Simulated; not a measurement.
# ZrAl3 (Pm-3m): equation of state with a fit from a Python script

Where is the equilibrium volume of ZrAl3 (Pm-3m), and how stiff is it? Aim: an equation of state with a fit, for ZrAl3 (Pm-3m), run from a script.

Computed with an electronic-structure code through its Python package. Level of theory: DFT LDA, plane waves, PAW.

## 1. Starting point

The structure is cubic, space group Pm-3m (No. 221). Conventional cell: a = 4.082 Å, b = 4.082 Å, c = 4.082 Å, α = 90.00°, β = 90.00°, γ = 90.00°. Zr (site symmetry m-3m) is surrounded by 12 Al at 2.89 Å. Al (site symmetry 4/mmm) is surrounded by 4 Zr at 2.89 Å and 8 Al at 2.89 Å.

No structure file is read: the coordinates are typed or built in the script.

## 2. The script

eos.py

```python
"""Equation of state of ZrAl3."""

import warnings

import dft as az
import numpy as np
from scipy.optimize import curve_fit

VECTORS = np.array([
    [4.08196, 0.0, 0.0],
    [0.0, 4.08196, 0.0],
    [0.0, 0.0, 4.08196],
])
SITES = [
    ("Zr", [0.0, 0.0, 0.0]),
    ("Al", [0.0, 0.5, 0.5]),
    ("Al", [0.5, 0.0, 0.5]),
    ("Al", [0.5, 0.5, 0.0]),
]


def on_lattice(cell):
    crystal = az.Crystal(lattice=az.Lattice.of(cell))
    for symbol, position in SITES:
        crystal = crystal.atom(symbol, position)
    return crystal

def vinet(v, e0, v0, b0, b1):
    eta = (v / v0) ** (1 / 3)
    return e0 + 2 * b0 * v0 / (b1 - 1) ** 2 * (2 - (5 + 3 * b1 * (eta - 1) - 3 * eta) * np.exp(-1.5 * (b1 - 1) * (eta - 1)))


def main() -> None:
    warnings.simplefilter("ignore", az.DeckWarning)

    # scale the volume, keep shape and fractions
    volumes, energies = [], []
    for scale in np.linspace(0.92, 1.08, 7):
        cell = VECTORS * scale ** (1 / 3)
        calculation = (
            on_lattice(cell).calculation()
            .functional("lda")
            .basis(630)
            .occupations("Fermi-Dirac")
            .eigensolver("davidson", full_accuracy=True)
            .scf(extra_bands=4)
            .kpoints(6, 6, 6)
        )
        data = calculation.run(threads=1, pin="off").report
        volumes.append(abs(np.linalg.det(cell)) / len(SITES))
        energies.append(data["free_energy_ev"] / len(SITES))
        print(f"V = {volumes[-1]:8.4f} A^3/atom  F = {energies[-1]:.5f} eV/atom")

    guess = (min(energies), volumes[int(np.argmin(energies))], 0.5, 4.5)
    (e0, v0, b0, b1), _ = curve_fit(vinet, np.array(volumes), np.array(energies), p0=guess, maxfev=20000)
    print(f"Vinet fit: V0 = {v0:.4f} A^3/atom, B0 = {160.21766 * b0:.1f} GPa, B1 = {b1:.2f}")
    print("largest residual", round(1000 * float(np.abs(vinet(np.array(volumes), e0, v0, b0, b1) - energies).max()), 3), "meV/atom")


if __name__ == "__main__":
    main()
```

## 3. The input behind the calls

The package turns the script's settings into the engine's input (first run):

```yaml
crystal:
  lattice:
    - [3.970068685072321, 0.0, 0.0]
    - [0.0, 3.970068685072321, 0.0]
    - [0.0, 0.0, 3.970068685072321]
  atoms:
    - { symbol: Zr, position: [0.0, 0.0, 0.0] }
    - { symbol: Al, position: [0.0, 0.5, 0.5] }
    - { symbol: Al, position: [0.5, 0.0, 0.5] }
    - { symbol: Al, position: [0.5, 0.5, 0.0] }
basis:
  ecutwfc: 630.0
kpoints:
  mp_grid:
    grid: [6, 6, 6]
hamiltonian:
  xc: lda
scf:
  n_extra_bands: 4
  occupations:
    method: fermi_dirac
  eigensolver:
    kind: davidson
    full_accuracy: true
```

## 4. Running it

Command:

```
$ python eos.py
```

Log:

```text
V =  15.6435 A^3/atom  F = -1404.51118 eV/atom
V =  16.0969 A^3/atom  F = -1404.52436 eV/atom
V =  16.5504 A^3/atom  F = -1404.52760 eV/atom
V =  17.0038 A^3/atom  F = -1404.52221 eV/atom
V =  17.4572 A^3/atom  F = -1404.50932 eV/atom
V =  17.9107 A^3/atom  F = -1404.48993 eV/atom
V =  18.3641 A^3/atom  F = -1404.46496 eV/atom
Vinet fit: V0 = 16.4834 A^3/atom, B0 = 113.1 GPa, B1 = 4.16
largest residual 0.011 meV/atom
```

Run time: 25 s. Hardware: 1 thread of Arm Neoverse V2, shared host; peak memory 0.43 GiB.

## 5. Inputs of later runs

The engine's inputs for some of the other runs:

Run 3, against run 1:

```diff
@@ -3,3 +3,3 @@
-    - [3.970068685072321, 0.0, 0.0]
-    - [0.0, 3.970068685072321, 0.0]
-    - [0.0, 0.0, 3.970068685072321]
+    - [4.045348521083643, 0.0, 0.0]
+    - [0.0, 4.045348521083643, 0.0]
+    - [0.0, 0.0, 4.045348521083643]
```

Run 5, against run 1:

```diff
@@ -3,3 +3,3 @@
-    - [3.970068685072321, 0.0, 0.0]
-    - [0.0, 3.970068685072321, 0.0]
-    - [0.0, 0.0, 3.970068685072321]
+    - [4.1179262584884455, 0.0, 0.0]
+    - [0.0, 4.1179262584884455, 0.0]
+    - [0.0, 0.0, 4.1179262584884455]
```

Run 7, against run 1:

```diff
@@ -3,3 +3,3 @@
-    - [3.970068685072321, 0.0, 0.0]
-    - [0.0, 3.970068685072321, 0.0]
-    - [0.0, 0.0, 3.970068685072321]
+    - [4.1880320491778456, 0.0, 0.0]
+    - [0.0, 4.1880320491778456, 0.0]
+    - [0.0, 0.0, 4.1880320491778456]
```

## 6. What each run gave

One row for each of the 7 runs:

```csv
run,volume (Å³/atom),energy from run 3 (meV/atom),SCF cycles,CPU time (s)
1,15.644,16.42,6,3.3
2,16.097,3.24,6,3.3
3,16.550,0.00,6,3.3
4,17.004,5.39,6,3.4
5,17.457,18.29,6,3.5
6,17.911,37.67,6,3.5
7,18.364,62.64,6,3.6
```

Energies are free energies F = E - TS of the smeared occupations. 

## 7. What came out

| quantity | value |
| --- | --- |
| runs compared | 7 |
| range of energy | 62.64 meV/atom |
| lowest point, volume (Å³/atom) | 16.550 |
| equilibrium volume (fit) | 16.48 Å³/atom |
| bulk modulus (fit) | 113 GPa |

**Reading.** A third-order Birch-Murnaghan fit through the 7 points (the script's own form differs a little) has its minimum at 16.48 Å³ an atom, 3.1 % below the typed cell, with a bulk modulus of 113 GPa and dB/dP = 4.2. From that minimum the energy rises by 16.5 meV an atom on the compressed side and 62.7 meV on the expanded side. Spin is left out of this run. For a metal this k-point mesh is coarse: on a finer one energies can move by several to tens of meV an atom and pressures by half a GPa or more, differences at one mesh by less. This cell is a computed structure, which may not be the phase found in nature.
